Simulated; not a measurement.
Crystal: InCo3N.

```
In Co N
1.0
     3.82710    0.00000    0.00000
     0.00000    3.82710    0.00000
     0.00000    0.00000    3.82710
In Co N
1 3 1
Cartesian
  0.0000 0.0000 0.0000
  0.0000 1.9136 1.9136
  1.9136 0.0000 1.9136
  1.9136 1.9136 0.0000
  1.9136 1.9136 1.9136
```

The cell comes from a database or a generator and needn't be the stable form of this composition.

Base run:

| Property | Result |
| --- | --- |
| Program | unnamed code |
| Functional | PBE |
| Potentials or basis | built-in PAW |
| Cutoff | 420 eV (not typed: the program's choice for these potentials) |
| k mesh | 6 × 6 × 6 |
| Occupations | fermi-dirac, width 0.05 eV |
| Spin | collinear spin, ferromagnetic start |
| Starting moments | [0.0, 1.0, 1.0, 1.0, 0.0] μB |
| Fixed moment | 3 μB |

Its results: pressure 4.0 GPa; site moments In -0.04; Co +0.95; N +0.12 μB.

Q: The run is repeated on the same cell with these changes: fixed moment from 3 μB to 1.5 μB; moments at the start from [0.0, 1.0, 1.0, 1.0, 0.0] to [0.0, 0.5, 0.5, 0.5, 0.0]. What comes out?

A: Pressure 1.3 GPa; site moments In -0.02; Co +0.49; N +0.05 μB.

Caveats: the total moment is fixed, so each spin has its own Fermi level; the thresholds are loose for stress.

Cost: two timed runs behind this (PBE single point; inputs of 5 atoms) took 5.3 s of wall time each, on 2 threads of Intel Xeon Platinum 8259CL (Skylake/Cascade Lake). Launch command: `dft run input.yaml --threads 2 --pin off --max-ram 5632MiB --backend cpu --events-out ev --progress --plain --runs-dir out`. The hosts were shared, so the times are rough. The program was a development build.
